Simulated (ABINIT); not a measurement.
# BaO (Fm-3m) in ABINIT: notebook

Runs on BaO. Level: PBE. Tasks: equation of state.

Everything below comes from runs of ABINIT 10.8.3 (patched build). Logs are shortened: lines on timing, memory, paths and dates and some standing lists are left out, and cuts for length are marked. The log counts tension as positive stress, the text compression.

## 1. Starting point

The structure is cubic, space group Fm-3m (No. 225). The conventional cell has a = 5.500 Å, b = 5.500 Å, c = 5.500 Å, α = 90.00°, β = 90.00°, γ = 90.00°. Around Ba (site symmetry m-3m) lie 6 O at 2.75 Å. O (site symmetry m-3m) is surrounded by 6 Ba at 2.75 Å.

## 2. Equation of state, PBE

run.abi

```
ndtset 7
getwfk -1
scalecart1 3*0.9795861087
scalecart2 3*0.9864848297
scalecart3 3*0.9932883884
scalecart4 3*1.0000000000
scalecart5 3*1.0066227096
scalecart6 3*1.0131594038
scalecart7 3*1.0196128224

pp_dirpath "./"
pseudos "56_Ba_10_2.8_2.8_pbe_n_v1.0.psp8, 08_O_6_1.2_1.4_pbe_n_v1.0.psp8"

acell 3.8890872965 3.8890872965 3.8890872965 Angstrom
rprim
     0.0000000000     0.7071067812     0.7071067812
     0.7071067812     0.0000000000     0.7071067812
     0.7071067812     0.7071067812     0.0000000000
ntypat 2
znucl 56 8
natom 2
typat 1 2
xred
     0.0000000000     0.0000000000     0.0000000000
     0.5000000000     0.5000000000     0.5000000000

ecut 40.0

kptopt 1
ngkpt 8 8 8
nshiftk 1
shiftk 0.0 0.0 0.0

ixc 11

nband 12
occopt 3
tsmear 0.05 eV

nstep 100
tolvrs 1.0e-10

iomode 3
prtwf 1
prtden 0
prteig 0
prtebands 0
```

Potentials or basis: SPMS NC PBE v1.0.

Run with:

```console
> abinit run.abi > log 2>&1
```

run.abo:

```text
.Version 10.8.3 of ABINIT
 DATASET    1 : space group Fm -3 m (#225); Bravais cF (face-center cubic)
================================================================================
 Values of the parameters that define the memory need for DATASET  1.
     intxc =       0    ionmov =       0      iscf =       7    lmnmax =       8
     lnmax =       8     mgfft =      45  mpssoang =       4    mqgrid =    3001
     natom =       2  nloc_mem =       1    nspden =       1   nspinor =       1
    nsppol =       1      nsym =      48    n1xccc =    2501    ntypat =       2
    occopt =       3   xclevel =       2
       mpw =        3200          nfft =       91125          nkpt =          29
================================================================================
================================================================================
[... 61 lines left out ...]
 DATASET    7 : space group Fm -3 m (#225); Bravais cF (face-center cubic)
================================================================================
 Values of the parameters that define the memory need for DATASET  7.
     intxc =       0    ionmov =       0      iscf =       7    lmnmax =       8
     lnmax =       8     mgfft =      45  mpssoang =       4    mqgrid =    3001
     natom =       2  nloc_mem =       1    nspden =       1   nspinor =       1
    nsppol =       1      nsym =      48    n1xccc =    2501    ntypat =       2
    occopt =       3   xclevel =       2
       mpw =        3636          nfft =       91125          nkpt =          29
================================================================================
================================================================================

--------------------------------------------------------------------------------
------------- Echo of variables that govern the present computation ------------
--------------------------------------------------------------------------------
 -outvars: echo values of preprocessed input variables --------
            acell      7.3493098701E+00  7.3493098701E+00  7.3493098701E+00 Bohr
              amu      1.37327000E+02  1.59994000E+01
             ecut      4.00000000E+01 Hartree
           getwfk          -1
              ixc          11
           jdtset        1    2    3    4    5    6    7
         kptrlatt        8    0    0      0    8    0      0    0    8
          kptrlen1     5.75942549E+01
          kptrlen2     5.79998616E+01
          kptrlen3     5.83998733E+01
          kptrlen4     5.87944790E+01
          kptrlen5     5.91838577E+01
          kptrlen6     5.95681793E+01
          kptrlen7     5.99476046E+01
            natom           2
            nband          12
           ndtset           7
            ngfft          45      45      45
             nkpt          29
            nstep         100
             nsym          48
           ntypat           2
           occopt           3
           prtden           0
        prtebands           0
           prteig           0
            rprim1     0.0000000000E+00  6.9267198023E-01  6.9267198023E-01
                       6.9267198023E-01  0.0000000000E+00  6.9267198023E-01
                       6.9267198023E-01  6.9267198023E-01  0.0000000000E+00
            rprim2     0.0000000000E+00  6.9755011263E-01  6.9755011263E-01
                       6.9755011263E-01  0.0000000000E+00  6.9755011263E-01
                       6.9755011263E-01  6.9755011263E-01  0.0000000000E+00
            rprim3     0.0000000000E+00  7.0236095512E-01  7.0236095512E-01
                       7.0236095512E-01  0.0000000000E+00  7.0236095512E-01
                       7.0236095512E-01  7.0236095512E-01  0.0000000000E+00
            rprim4     0.0000000000E+00  7.0710678120E-01  7.0710678120E-01
                       7.0710678120E-01  0.0000000000E+00  7.0710678120E-01
                       7.0710678120E-01  7.0710678120E-01  0.0000000000E+00
            rprim5     0.0000000000E+00  7.1178974407E-01  7.1178974407E-01
                       7.1178974407E-01  0.0000000000E+00  7.1178974407E-01
                       7.1178974407E-01  7.1178974407E-01  0.0000000000E+00
            rprim6     0.0000000000E+00  7.1641188486E-01  7.1641188486E-01
                       7.1641188486E-01  0.0000000000E+00  7.1641188486E-01
                       7.1641188486E-01  7.1641188486E-01  0.0000000000E+00
            rprim7     0.0000000000E+00  7.2097514092E-01  7.2097514092E-01
                       7.2097514092E-01  0.0000000000E+00  7.2097514092E-01
                       7.2097514092E-01  7.2097514092E-01  0.0000000000E+00
          spgroup         225
           tolvrs      1.00000000E-10
           tsmear      1.83746611E-03 Hartree
            typat      1  2
           xangst1     0.0000000000E+00  0.0000000000E+00  0.0000000000E+00
                       2.6938617990E+00  2.6938617990E+00  2.6938617990E+00
           xangst2     0.0000000000E+00  0.0000000000E+00  0.0000000000E+00
                       2.7128332817E+00  2.7128332817E+00  2.7128332817E+00
           xangst3     0.0000000000E+00  0.0000000000E+00  0.0000000000E+00
                       2.7315430681E+00  2.7315430681E+00  2.7315430681E+00
           xangst4     0.0000000000E+00  0.0000000000E+00  0.0000000000E+00
                       2.7500000000E+00  2.7500000000E+00  2.7500000000E+00
           xangst5     0.0000000000E+00  0.0000000000E+00  0.0000000000E+00
                       2.7682124514E+00  2.7682124514E+00  2.7682124514E+00
           xangst6     0.0000000000E+00  0.0000000000E+00  0.0000000000E+00
                       2.7861883605E+00  2.7861883605E+00  2.7861883605E+00
           xangst7     0.0000000000E+00  0.0000000000E+00  0.0000000000E+00
                       2.8039352616E+00  2.8039352616E+00  2.8039352616E+00
            xcart1     0.0000000000E+00  0.0000000000E+00  0.0000000000E+00
                       5.0906610211E+00  5.0906610211E+00  5.0906610211E+00
            xcart2     0.0000000000E+00  0.0000000000E+00  0.0000000000E+00
                       5.1265119277E+00  5.1265119277E+00  5.1265119277E+00
            xcart3     0.0000000000E+00  0.0000000000E+00  0.0000000000E+00
                       5.1618682999E+00  5.1618682999E+00  5.1618682999E+00
            xcart4     0.0000000000E+00  0.0000000000E+00  0.0000000000E+00
                       5.1967468463E+00  5.1967468463E+00  5.1967468463E+00
            xcart5     0.0000000000E+00  0.0000000000E+00  0.0000000000E+00
                       5.2311633915E+00  5.2311633915E+00  5.2311633915E+00
            xcart6     0.0000000000E+00  0.0000000000E+00  0.0000000000E+00
                       5.2651329365E+00  5.2651329365E+00  5.2651329365E+00
            xcart7     0.0000000000E+00  0.0000000000E+00  0.0000000000E+00
                       5.2986697193E+00  5.2986697193E+00  5.2986697193E+00
             xred      0.0000000000E+00  0.0000000000E+00  0.0000000000E+00
                       5.0000000000E-01  5.0000000000E-01  5.0000000000E-01
            znucl       56.00000    8.00000

================================================================================

 chkinp: Checking input parameters for consistency, jdtset=   1.

 chkinp: Checking input parameters for consistency, jdtset=   2.
[... 33 lines left out ...]
 getcut: wavevector=  0.0000  0.0000  0.0000  ngfft=  45  45  45
         ecut(hartree)=     40.000   => boxcut(ratio)=   2.14669

--- Pseudopotential description ------------------------------------------------
- pspini: atom type   1  psp file is ./56_Ba_10_2.8_2.8_pbe_n_v1.0.psp8
    8   11    3    4       600   0.00000      pspcod,pspxc,lmax,lloc,mmax,r2well
    5.99000000000000    5.00000000000000    0.00000000000000   rchrg,fchrg,qchrg
     nproj     2     2     2     2
     extension_switch     1

- pspini: atom type   2  psp file is ./08_O_6_1.2_1.4_pbe_n_v1.0.psp8
    8   11    2    4       600   0.00000      pspcod,pspxc,lmax,lloc,mmax,r2well
    5.99000000000000    4.00000000000000    0.00000000000000   rchrg,fchrg,qchrg
     nproj     2     2     1
     extension_switch     1

   5.41983893E+02                                ecore*ucvol(ha*bohr**3)
--------------------------------------------------------------------------------

================================================================================

--- !BeginCycle
iteration_state: {dtset: 1, }
solver: {iscf: 7, nstep: 100, nline: 4, wfoptalg: 0, }
tolerances: {tolvrs: 1.00E-10, }
...
[... 1037 lines left out ...]
-Cartesian components of stress tensor (GPa)         [Pressure= -1.4601E+00 GPa]
- sigma(1 1)=  1.46012032E+00  sigma(3 2)=  0.00000000E+00
- sigma(2 2)=  1.46012032E+00  sigma(3 1)=  0.00000000E+00
- sigma(3 3)=  1.46012032E+00  sigma(2 1)=  0.00000000E+00

== END DATASET(S) ==============================================================
================================================================================

 -outvars: echo values of variables after computation  --------
            acell      7.3493098701E+00  7.3493098701E+00  7.3493098701E+00 Bohr
           etotal1    -4.4894909319E+01
           etotal2    -4.4896342303E+01
           etotal3    -4.4897387180E+01
           etotal4    -4.4898083616E+01
           etotal5    -4.4898467529E+01
           etotal6    -4.4898570285E+01
           etotal7    -4.4898420944E+01
            fcart1    -0.0000000000E+00 -0.0000000000E+00 -0.0000000000E+00
                      -0.0000000000E+00 -0.0000000000E+00 -0.0000000000E+00
            fcart2    -0.0000000000E+00 -0.0000000000E+00 -0.0000000000E+00
                      -0.0000000000E+00 -0.0000000000E+00 -0.0000000000E+00
            fcart3    -0.0000000000E+00 -0.0000000000E+00 -0.0000000000E+00
                      -0.0000000000E+00 -0.0000000000E+00 -0.0000000000E+00
            fcart4    -0.0000000000E+00 -0.0000000000E+00 -0.0000000000E+00
                      -0.0000000000E+00 -0.0000000000E+00 -0.0000000000E+00
            fcart5    -0.0000000000E+00 -0.0000000000E+00 -0.0000000000E+00
                      -0.0000000000E+00 -0.0000000000E+00 -0.0000000000E+00
[... 38 lines left out ...]
                       0.0000000000E+00  0.0000000000E+00  0.0000000000E+00
           xangst1     0.0000000000E+00  0.0000000000E+00  0.0000000000E+00
                       2.6938617990E+00  2.6938617990E+00  2.6938617990E+00
           xangst2     0.0000000000E+00  0.0000000000E+00  0.0000000000E+00
                       2.7128332817E+00  2.7128332817E+00  2.7128332817E+00
           xangst3     0.0000000000E+00  0.0000000000E+00  0.0000000000E+00
                       2.7315430681E+00  2.7315430681E+00  2.7315430681E+00
           xangst4     0.0000000000E+00  0.0000000000E+00  0.0000000000E+00
                       2.7500000000E+00  2.7500000000E+00  2.7500000000E+00
           xangst5     0.0000000000E+00  0.0000000000E+00  0.0000000000E+00
                       2.7682124514E+00  2.7682124514E+00  2.7682124514E+00
           xangst6     0.0000000000E+00  0.0000000000E+00  0.0000000000E+00
                       2.7861883605E+00  2.7861883605E+00  2.7861883605E+00
           xangst7     0.0000000000E+00  0.0000000000E+00  0.0000000000E+00
                       2.8039352616E+00  2.8039352616E+00  2.8039352616E+00
             xred      0.0000000000E+00  0.0000000000E+00  0.0000000000E+00
                       5.0000000000E-01  5.0000000000E-01  5.0000000000E-01
 Calculation completed.
```

It took 4.2 min on 1 thread of Arm Neoverse V2, shared host; peak memory 0.13 GiB.

Results:

```
Equilibrium volume                      : 21.58 Å³/atom
Bulk modulus                            : 69 GPa
Pressure derivative of the bulk modulus : 4.5
```

Energy against volume, from the lowest point:
| volume (Å³/atom) | energy (meV/atom) |
| --- | --- |
| 19.549 | 49.81 |
| 19.965 | 30.31 |
| 20.381 | 16.10 |
| 20.797 | 6.62 |
| 21.213 | 1.40 |
| 21.629 | 0.00 |
| 22.045 | 2.03 |

Caveat: pressures at fixed basis lie under the slope of the energies.

## 3. Equation of state, PBE

Edit run.abi of step 2 so:

```diff
@@ -11,3 +11,3 @@
 pp_dirpath "./"
-pseudos "56_Ba_10_2.8_2.8_pbe_n_v1.0.psp8, 08_O_6_1.2_1.4_pbe_n_v1.0.psp8"
+pseudos "Ba.GGA_PBE-JTH.xml, O.GGA_PBE-JTH.xml"
 
@@ -26,3 +26,5 @@
 
-ecut 40.0
+ecut 23.0
+pawecutdg 45.0
+pawxcdev 0
 
@@ -40,3 +42,3 @@
 nstep 100
-tolvrs 1.0e-10
+tolvrs 1.0e-9
```

Potentials or basis: JTH PAW PBE v2.0.

Run with:

```console
> abinit run.abi > log 2>&1
```

run.abo:

```text
.Version 10.8.3 of ABINIT
 DATASET    1 : space group Fm -3 m (#225); Bravais cF (face-center cubic)
================================================================================
 Values of the parameters that define the memory need for DATASET  1.
     intxc =       0    ionmov =       0      iscf =      17    lmnmax =      18
     lnmax =       6     mgfft =      32  mpssoang =       3    mqgrid =    3001
     natom =       2  nloc_mem =       2    nspden =       1   nspinor =       1
    nsppol =       1      nsym =      48    n1xccc =       1    ntypat =       2
    occopt =       3   xclevel =       2
       mpw =        1400          nfft =       32768          nkpt =          29
 PAW method is used; the additional fine FFT grid is defined by:
   mgfftf=        45    nfftf =     91125
================================================================================
================================================================================
[... 71 lines left out ...]
 DATASET    7 : space group Fm -3 m (#225); Bravais cF (face-center cubic)
================================================================================
 Values of the parameters that define the memory need for DATASET  7.
     intxc =       0    ionmov =       0      iscf =      17    lmnmax =      18
     lnmax =       6     mgfft =      36  mpssoang =       3    mqgrid =    3001
     natom =       2  nloc_mem =       2    nspden =       1   nspinor =       1
    nsppol =       1      nsym =      48    n1xccc =       1    ntypat =       2
    occopt =       3   xclevel =       2
       mpw =        1587          nfft =       46656          nkpt =          29
 PAW method is used; the additional fine FFT grid is defined by:
   mgfftf=        48    nfftf =    110592
================================================================================
================================================================================

--------------------------------------------------------------------------------
------------- Echo of variables that govern the present computation ------------
--------------------------------------------------------------------------------
 -outvars: echo values of preprocessed input variables --------
            acell      7.3493098701E+00  7.3493098701E+00  7.3493098701E+00 Bohr
              amu      1.37327000E+02  1.59994000E+01
             ecut      2.30000000E+01 Hartree
           getwfk          -1
[... 1273 lines left out ...]

 getcut : COMMENT -
  Note that boxcut > 2.2 ; recall that boxcut=Gcut(box)/Gcut(sphere) = 2
  is sufficient for exact treatment of convolution.
  Such a large boxcut is a waste : you could raise ecut
  e.g. ecut=   28.474169 Hartrees makes boxcut=2

 Fine grid specifications (used for densities):

 getcut: wavevector=  0.0000  0.0000  0.0000  ngfft=  48  48  48
         ecut(hartree)=     45.000   => boxcut(ratio)=   2.12123
--------------------------------------------------------------------------------
[... 146 lines left out ...]
-Cartesian components of stress tensor (GPa)         [Pressure= -1.1055E-01 GPa]
- sigma(1 1)=  1.10550916E-01  sigma(3 2)=  0.00000000E+00
- sigma(2 2)=  1.10550916E-01  sigma(3 1)=  0.00000000E+00
- sigma(3 3)=  1.10550916E-01  sigma(2 1)=  0.00000000E+00

== END DATASET(S) ==============================================================
================================================================================

 -outvars: echo values of variables after computation  --------
            acell      7.3493098701E+00  7.3493098701E+00  7.3493098701E+00 Bohr
           etotal1    -4.2076958494E+01
           etotal2    -4.2078794419E+01
           etotal3    -4.2080205615E+01
           etotal4    -4.2081238073E+01
           etotal5    -4.2081932553E+01
           etotal6    -4.2082325692E+01
           etotal7    -4.2082446772E+01
            fcart1    -0.0000000000E+00 -0.0000000000E+00 -0.0000000000E+00
                      -0.0000000000E+00 -0.0000000000E+00 -0.0000000000E+00
            fcart2    -0.0000000000E+00 -0.0000000000E+00 -0.0000000000E+00
                      -0.0000000000E+00 -0.0000000000E+00 -0.0000000000E+00
            fcart3    -0.0000000000E+00 -0.0000000000E+00 -0.0000000000E+00
                      -0.0000000000E+00 -0.0000000000E+00 -0.0000000000E+00
            fcart4    -0.0000000000E+00 -0.0000000000E+00 -0.0000000000E+00
                      -0.0000000000E+00 -0.0000000000E+00 -0.0000000000E+00
            fcart5    -0.0000000000E+00 -0.0000000000E+00 -0.0000000000E+00
                      -0.0000000000E+00 -0.0000000000E+00 -0.0000000000E+00
[... 38 lines left out ...]
                       0.0000000000E+00  0.0000000000E+00  0.0000000000E+00
           xangst1     0.0000000000E+00  0.0000000000E+00  0.0000000000E+00
                       2.6938617990E+00  2.6938617990E+00  2.6938617990E+00
           xangst2     0.0000000000E+00  0.0000000000E+00  0.0000000000E+00
                       2.7128332817E+00  2.7128332817E+00  2.7128332817E+00
           xangst3     0.0000000000E+00  0.0000000000E+00  0.0000000000E+00
                       2.7315430681E+00  2.7315430681E+00  2.7315430681E+00
           xangst4     0.0000000000E+00  0.0000000000E+00  0.0000000000E+00
                       2.7500000000E+00  2.7500000000E+00  2.7500000000E+00
           xangst5     0.0000000000E+00  0.0000000000E+00  0.0000000000E+00
                       2.7682124514E+00  2.7682124514E+00  2.7682124514E+00
           xangst6     0.0000000000E+00  0.0000000000E+00  0.0000000000E+00
                       2.7861883605E+00  2.7861883605E+00  2.7861883605E+00
           xangst7     0.0000000000E+00  0.0000000000E+00  0.0000000000E+00
                       2.8039352616E+00  2.8039352616E+00  2.8039352616E+00
             xred      0.0000000000E+00  0.0000000000E+00  0.0000000000E+00
                       5.0000000000E-01  5.0000000000E-01  5.0000000000E-01
 Calculation completed.
```

Run time: 98 s. Hardware: 1 thread of Arm Neoverse V2, shared host; peak memory 0.15 GiB.

Results:

```
Equilibrium volume : 22.04 Å³/atom (rough: see the caveat)
Bulk modulus       : 67 GPa (rough)
```

Energy against volume, from the lowest point:
```tsv
volume (Å³/atom)	energy (meV/atom)
19.549	74.67
19.965	49.69
20.381	30.49
20.797	16.45
21.213	7.00
21.629	1.65
22.045	0.00
```

Caveat: this set's barium file shifts pressures by 1.5 GPa and gaps by 0.1 eV against other sets; pressures at fixed basis lie under the slope of the energies; the minimum lies near or beyond the end of the volumes run. The run has no spin-orbit coupling, so splittings on Ba are missing.

(Part 1 of 2 ends here.)
